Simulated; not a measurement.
Crystal: AlBW.

```
W Al B
1.0
     1.60298   -6.95870    0.00000
     1.60298    6.95870    0.00000
     0.00000    0.00000    3.10445
W Al B
2 2 2
Direct
  0.90958 0.09042 0.25000
  0.09042 0.90958 0.75000
  0.30014 0.69986 0.75000
  0.69986 0.30014 0.25000
  0.46548 0.53452 0.75000
  0.53452 0.46548 0.25000
```

The cell comes from a database or a generator and needn't be the stable form of this composition.

```yaml
Program: an electronic-structure code
Task: relaxation of cell and atoms
Functional: PBE
Potentials_or_basis: all-electron LAPW, scalar-relativistic
Basis_error_allowed: 0.002 eV/atom
k_mesh: 7 × 7 × 7
Occupations: fermi-dirac, width 0.05 eV
Spin: no spin polarisation
```

At the start: volume 11.54 Å³/atom.

Question: How do energy, volume and symmetry change on relaxing?

Answer: Over 6 steps the energy falls by 2.2 meV/atom and the volume is 11.72 Å³/atom (+1.5 %); space group Cmcm (No. 63, to 0.05 Å).

Step by step:
```
step  energy change (eV)  largest force (eV/Å)  volume (Å³)
   1              0.0000                0.1055        69.26
   2             -0.0115                0.0478        70.66
   3             -0.0129                0.0354        70.31
   4             -0.0130                0.0030        70.30
   5             -0.0130                0.0038        70.30
   6             -0.0130                0.0037        70.30
```

Final structure:
```
W Al B
1.0
     1.61051   -7.01133    0.00000
     1.61051    7.01133    0.00000
     0.00000    0.00000    3.11294
W Al B
2 2 2
Direct
  0.90957 0.09043 0.25000
  0.09043 0.90957 0.75000
  0.30008 0.69992 0.75000
  0.69992 0.30008 0.25000
  0.46602 0.53398 0.75000
  0.53398 0.46602 0.25000
```

Caveat: the k mesh is thin for a metal, which can move the energy by tens of meV per atom.

The PBE cell relaxation behind this (6 atoms in its input) needed 2.8 min (wall time) on 4 threads of Intel Xeon at 2.5 GHz (Skylake/Cascade Lake), with a peak memory of 0.94 GiB. Command: `dft run input.yaml --threads 4 --pin off --max-ram 12288MiB --backend cpu --events-out ev --progress --plain --runs-dir out`. The host was shared, and the program was a development build.
